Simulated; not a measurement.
# Ga2O3 (P1): settings compared

Aim: see how the results for Ga2O3 move with the level of theory and the settings. Levels: PBE, RPBE. Tasks: relaxation of cell and atoms.

Everything below comes from runs of the program. Logs are shortened: lines on timing, memory, paths and dates and some standing lists are left out, and cuts for length are marked.

### Step 1. The structure

The typed cell holds 10 atoms: a = 5.194 Å, b = 5.408 Å, c = 5.506 Å, α = 56.08°, β = 53.68°, γ = 54.68°.

### Step 2. Relaxation of cell and atoms, PBE

Contents of input.yaml:

```yaml
crystal:
  lattice:
    - [2.31792125, 1.25812645, 4.47426622]
    - [-2.55099343, 1.42869694, 4.54915012]
    - [0.0311823, -3.00436059, 4.61370793]
  atoms:
    - { symbol: Ga, position: [0.35532441, 0.35765176, 0.35486328] }
    - { symbol: Ga, position: [0.14258232, 0.14427422, 0.14809317] }
    - { symbol: Ga, position: [0.64684635, 0.64193288, 0.64522376] }
    - { symbol: Ga, position: [0.85928943, 0.85230765, 0.85449679] }
    - { symbol: O, position: [0.55159001, 0.94817659, 0.25058366] }
    - { symbol: O, position: [0.2498911, 0.55249629, 0.94857095] }
    - { symbol: O, position: [0.94469321, 0.25448621, 0.54970061] }
    - { symbol: O, position: [0.44761172, 0.05485042, 0.74694518] }
    - { symbol: O, position: [0.74921867, 0.44349733, 0.05594139] }
    - { symbol: O, position: [0.05295279, 0.75032667, 0.44558121] }
hamiltonian:
  xc: pbe
  pseudopotentials: { kind: paw }
kpoints:
  mp_grid: { grid: [7, 7, 6] }
scf:
  occupations: { method: fermi_dirac, width: 0.05 }
output:
  forces: true
  stress: true
  eigenvalues: true
relax:
  f_tol: 0.01
  max_steps: 40
  cell: { stress_tol: 0.05 }
```

Potentials or basis: built-in PAW.

The run is started by

```
$ dft run input.yaml --threads 4 --pin off --max-ram 11264MiB --backend cpu --events-out ev --progress --plain --runs-dir out
```

Standard output:

```text
Warning: RAYON_NUM_THREADS=4 ignored (pool sized by the plan → 4); use --threads N
Engine: dft, aarch64-unknown-linux-gnu
Pseudopotentials: kind: paw
Pseudopotential: Ga, paw, valence charge 13, recommended cutoff 420 eV (normal), Ga.paw
Pseudopotential: O, paw, valence charge 6, recommended cutoff 420 eV (normal), O.paw
Functional definition: PBE
  parameter kappa = 0.804
  parameter beta = 0.06672455060314922
  exchange = pbe_x(kappa = kappa, mu = beta*pi^2/3)
  correlation = pbe_c(beta = beta)
Crystal: 10 atoms, lattice volume = 96.036 Å³
Basis set: ecut = 420 eV, 1867 PW (Γ), exchange–correlation on 72×80×80 points (8 copies of the dense FFT grid, shifted against one another)
Bands: 54, of which v1, the nominal top of the filled ones, is band 44 counted from 1 (43 counted from 0)
Symmetry: 1 space group operations
Space group: P1 (ITA 1), of the structure as read, at distance tolerance 4.6e-5 Å
k-points: 148 of 294 (time reversal used)
Non-local potential: Ga, projectors of the file, l = 0: 2, l = 1: 2, l = 2: 3, l = 3: 1
Non-local potential: O, projectors of the file, l = 0: 2, l = 1: 2, l = 2: 1
PAW form: soft (Blöchl's): semilocal exchange-correlation on the pseudo side does not see the compensation charge
PAW one-centre angular grid: Ga, 590 points (default); XC on 64 Gauss nodes
PAW one-centre angular grid: O, 110 points (default); XC on 64 Gauss nodes
Initial density: superposition of atomic densities (neutral atoms: chi_scale 0, normalization atom), corrected by the library's trained network
Initial wavefunctions: pseudopotential atomic-orbital guess
Functional: x = pbe(κ = 0.804, μ = 0.2195149727645171), c = pbe(β = 0.06672455060314922)
SCF iter   1: F=—  HF=-18539.245204 eV  |F-HF|=—  |Δ(HF+E_count)|=         —  Δρ=1.18e-3  dr2=4.72e-4  ethr=1.77e-3  ⟨swp⟩=6.0  Hψ=29281  notcnv=0  defer=63
preconditioner: auto → Resta (q_TF=auto, 2.689 Å⁻¹)  ε∞=4.8  [insulator: Δε(μ)=2.665 eV  Ē_g=18.212 eV  σ=0.050 eV  W_gap=1.00  n_scr=26 (ndim 8)  ℏωp=35.5 eV  f_vac=0.017  D(μ)=0.00/eV (n_scr^D=0)  ε∞_Penn≈4.8]
[... 135 lines left out ...]
  E_vpaw       = -1930.667592  (= ΣTr[D̂ρ^β])
  E_aug_tail   = 0.014256  (compensation charges beyond the density's cutoff)
  E_ewald      = -7660.791166
  E_smearing   = -0.000000  (= −TS)
  E_closure    = -0.000000  (closes the sum)
  Σ components = -18539.814232   (vs F -18539.814232, Δ=0.00e0)
--- Forces (eV/Å), atoms counted from 1 ---
  atom   1  Ga    -0.00008440     0.00005372    -0.00004849
  atom   2  Ga    -0.00007266    -0.00011607     0.00002659
  atom   3  Ga     0.00004105    -0.00003763     0.00004041
  atom   4  Ga     0.00004408     0.00012948    -0.00003071
  atom   5  O     -0.00000441    -0.00003067    -0.00001085
  atom   6  O      0.00001033     0.00000542     0.00003662
  atom   7  O      0.00003400    -0.00000023    -0.00000593
  atom   8  O      0.00003299     0.00002621     0.00001378
  atom   9  O      0.00001297    -0.00002355    -0.00003978
  atom  10  O     -0.00001395    -0.00000668     0.00001844
  max |Σ_I F_I| component: 5.15e-8 eV/Å
--- Stress (GPa, compression-positive) ---
        0.000836       0.001985       0.001131
        0.001985       0.000065       0.002070
        0.001132       0.002070      -0.001509
  P = ⅓ Tr σ = -0.0002 GPa (-0.002 kbar)
--- Band table (eV; the first three rows and the last of 148) ---
  k-point 0: bands = ["-10.0748", "-8.2354", "-8.2354", "-8.2001", "-8.1850", "-8.1849", "-4.1455", "-4.1455", "-4.0661", "-4.0661", "-4.0050", "-3.9701", "-3.9320", "-3.9319", "-3.9021", "-3.9021", "-3.8590", "-3.8590", "-3.7903", "-3.7899", "-3.7899", "-3.7888", "-3.5618", "-3.5618", "-3.0062", "-3.0061", "1.5892", "2.2716", "3.5549", "3.5549", "4.5428", "4.7389", "5.1716", "5.1716", "5.4733", "7.6005", "7.6007", "8.0831", "8.0832", "8.2781", "8.2782", "8.2855", "8.3632", "8.3633", "10.9959", "14.9131", "15.1659", "17.1115", "18.4504", "18.4571", "18.4577", "19.3034", "19.4990", "19.4994"]
  k-point 1: bands = ["-9.9573", "-8.3485", "-8.2458", "-8.2401", "-8.1964", "-8.1724", "-4.1306", "-4.1301", "-4.0622", "-4.0588", "-4.0047", "-3.9731", "-3.9268", "-3.9264", "-3.9112", "-3.9055", "-3.8690", "-3.8623", "-3.8043", "-3.7935", "-3.7881", "-3.7335", "-3.5937", "-3.5584", "-3.1084", "-3.0396", "1.7460", "2.2367", "3.1574", "4.0328", "4.2233", "4.9895", "5.3499", "5.7669", "6.0432", "6.8518", "7.4964", "7.6209", "7.8436", "8.0606", "8.0750", "8.1565", "8.4228", "8.5242", "11.8668", "14.8194", "15.4749", "16.7626", "17.5402", "18.2724", "19.1266", "19.2191", "19.9459", "20.0963"]
  k-point 2: bands = ["-9.6291", "-8.6933", "-8.2754", "-8.2628", "-8.2063", "-8.1865", "-4.1064", "-4.0884", "-4.0483", "-4.0403", "-4.0022", "-3.9804", "-3.9430", "-3.9371", "-3.9123", "-3.9084", "-3.8763", "-3.8609", "-3.8260", "-3.7949", "-3.7855", "-3.6877", "-3.5833", "-3.5346", "-3.2982", "-3.1575", "2.0605", "2.5360", "2.6372", "4.0984", "4.7714", "5.4032", "5.4526", "6.1468", "6.5374", "6.6853", "6.9578", "7.0431", "7.6242", "7.6469", "7.9039", "7.9801", "8.4124", "8.5377", "13.3384", "14.7093", "15.3556", "15.9624", "17.5659", "17.9207", "19.0775", "19.7125", "19.9360", "20.2027"]
  k-point 147: bands = ["-9.2304", "-9.0234", "-8.3486", "-8.2920", "-8.2610", "-8.1579", "-4.1072", "-4.0708", "-4.0515", "-4.0078", "-3.9934", "-3.9838", "-3.9760", "-3.9650", "-3.9116", "-3.8924", "-3.8788", "-3.8680", "-3.8106", "-3.7868", "-3.7810", "-3.7684", "-3.6321", "-3.5481", "-3.3147", "-3.1422", "2.2826", "2.6110", "3.2567", "3.7584", "4.9377", "5.0198", "5.6930", "6.0973", "6.5418", "6.7183", "6.7824", "7.1172", "7.5034", "7.6333", "7.7334", "8.0263", "8.2391", "8.3974", "14.4920", "14.7034", "15.2193", "15.3734", "17.4448", "18.4198", "18.5395", "19.4268", "19.9363", "20.0613"]
--- Relaxed structure (8 steps of the walk, 8 accepted, 3 SCFs on fresh bases) ---
  F+E_penalty+E_count = -18539.81423209 eV   max|allowed force component| = 1.295e-4 eV/Å   (the final SCF, on the basis selected at the relaxed cell)
  cell:  # Å, volume = 100.6015 Å³
    - [2.5287934150570055, 1.4598936996299, 4.541117520914256]
    - [-2.5289390616960628, 1.459939270601565, 4.541108635299946]
    - [-3.125655107083514e-5, -2.9201988311533955, 4.54113529579161]
  atoms:
    - { symbol: Ga, position: [0.35584324634809744, 0.3558388173349639, 0.3558470255853616] }
    - { symbol: Ga, position: [0.14415908607001696, 0.1441578827421954, 0.14415508507126093] }
    - { symbol: Ga, position: [0.6441574296074676, 0.6441604229591222, 0.6441532847557181] }
    - { symbol: Ga, position: [0.8558412621928206, 0.8558416142146467, 0.8558452613679731] }
    - { symbol: O, position: [0.5531292038754574, 0.946873357784312, 0.24999887956732303] }
    - { symbol: O, position: [0.24999932327244712, 0.5531286167908713, 0.9468698455381797] }
    - { symbol: O, position: [0.946869682662401, 0.25000138562444224, 0.5531293923469806] }
    - { symbol: O, position: [0.4468702555265117, 0.05312720773873414, 0.7500012065626713] }
    - { symbol: O, position: [0.7500006944822639, 0.4468720565986919, 0.053129781066300175] }
    - { symbol: O, position: [0.05312982596251614, 0.7499986582120197, 0.44687023813823123] }
```

It took 4 min on 4 threads of Arm Neoverse V2, shared host; peak memory 0.86 GiB.

What came out:

```yaml
Free_energy: -18539.8142 eV
Relaxed_volume: 10.06 Å³/atom
Relaxed_cell: a = 5.399 Å, b = 5.399 Å, c = 5.399 Å, α = 55.86°, β = 55.86°, γ = 55.86°
Space_group_after_relaxing_to_0.05_Å: R-3c (No. 167)
Energy_gained_by_relaxing: 56.8 meV/atom
Ionic_steps: 11
Pressure_after_relaxing: 0.0 GPa
Band_gap_on_the_k_mesh: 2.40 eV, indirect (least direct gap 2.63 eV)
```

The path:
```csv
step,energy change (eV),largest force (eV/Å),volume (Å³)
1,0.0000,0.9756,96.04
2,-0.4233,0.5848,98.70
3,-0.5149,0.0190,100.49
4,-0.5166,0.0024,100.28
5,-0.5167,0.0011,100.27
6,-0.5655,0.0081,100.27
7,-0.5665,0.0031,100.58
8,-0.5664,0.0005,100.60
9,-0.5683,0.0005,100.60
10,-0.5682,0.0002,100.60
11,-0.5683,0.0001,100.60
```

Final structure:
```
Ga O
1.0
     2.52879    1.45989    4.54112
    -2.52894    1.45994    4.54111
    -0.00003   -2.92020    4.54114
Ga O
4 6
Cartesian
  -0.0001 -0.0001 4.8478
  0.0000 0.0000 1.9639
  -0.0001 -0.0002 8.7756
  -0.0002 -0.0003 11.6595
  -0.9958 1.4598 7.9470
  -0.7667 -1.5925 7.9470
  1.7622 0.1321 7.9470
  0.9957 -1.4602 5.6764
  0.7665 1.5922 5.6764
  -1.7624 -0.1324 5.6764
```

Caveat: odd divisions of the mesh miss points on the zone boundary, where band edges often lie, so the gap on the mesh can be too wide; the plane-wave basis is chosen anew once the cell has moved, so the energies of steps on either side of that aren't comparable; the pressure holds a Pulay correction of +0.8 GPa for the finite cutoff.

### Step 3. Relaxation of cell and atoms, RPBE

input.yaml, as its differences from that of step 2:

```diff
@@ -17,3 +17,3 @@
 hamiltonian:
-  xc: pbe
+  xc: rpbe
   pseudopotentials: { kind: paw }
```

Potentials or basis: built-in PAW.

The run is started by

```
$ dft run input.yaml --threads 4 --pin off --max-ram 11264MiB --backend cpu --events-out ev --progress --plain --runs-dir out
```

Run time: 4.3 min. Hardware: 4 threads of Arm Neoverse V2, shared host; peak memory 0.87 GiB.

The run converged. Its results:

```
Free energy                            : -18572.2381 eV
Relaxed volume                         : 10.32 Å³/atom
Relaxed cell                           : a = 5.448 Å, b = 5.448 Å, c = 5.449 Å, α = 55.79°, β = 55.79°, γ = 55.79°
Space group after relaxing (to 0.05 Å) : R-3c (No. 167)
Energy gained by relaxing              : 76.3 meV/atom
Ionic steps                            : 11
Pressure after relaxing                : 0.0 GPa
Band gap on the k mesh                 : 2.23 eV, indirect (least direct gap 2.44 eV)
```

Step by step:
```
step  energy change (eV)  largest force (eV/Å)  volume (Å³)
   1              0.0000                1.0034        96.04
   2             -0.5654                0.5684        99.93
   3             -0.6893                0.0414       103.09
   4             -0.6925                0.0033       102.72
   5             -0.6926                0.0007       102.71
   6             -0.7595                0.0099       102.71
   7             -0.7611                0.0030       103.18
   8             -0.7610                0.0004       103.21
   9             -0.7634                0.0005       103.21
  10             -0.7634                0.0001       103.21
  11             -0.7634                0.0001       103.21
```

Final structure:
```
CELL_PARAMETERS angstrom
2.54917 1.47167 4.58488
-2.54920 1.47171 4.58493
0.00003 -2.94358 4.58504
ATOMIC_POSITIONS crystal
Ga 0.35571 0.35571 0.35572
Ga 0.14429 0.14429 0.14429
Ga 0.64429 0.64429 0.64428
Ga 0.85571 0.85571 0.85571
O 0.55339 0.94662 0.25000
O 0.25000 0.55339 0.94661
O 0.94661 0.25000 0.55339
O 0.44661 0.05339 0.75000
O 0.75000 0.44662 0.05339
O 0.05339 0.75000 0.44661
```

Levels at points of the mesh, in eV from the valence-band top:
```tsv
k point	band 42	band 43	band 44	band 45	band 46	band 47
(0.00, 0.00, 0.00)	-0.30	-0.21	-0.21	2.23	6.18	6.52
(0.00, 0.00, -0.50)	-0.88	-0.14	-0.14	5.84	5.84	6.26
```

Caveat: odd divisions of the mesh miss points on the zone boundary, where band edges often lie, so the gap on the mesh can be too wide; the plane-wave basis is chosen anew once the cell has moved, so the energies of steps on either side of that aren't comparable; the pressure holds a Pulay correction of +0.7 GPa for the finite cutoff; the PAW data sets come from PBE, with cores solved anew for the run's functional, which leaves a small shift of forces and pressure. RPBE and its kin give volumes clearly too large for solids.
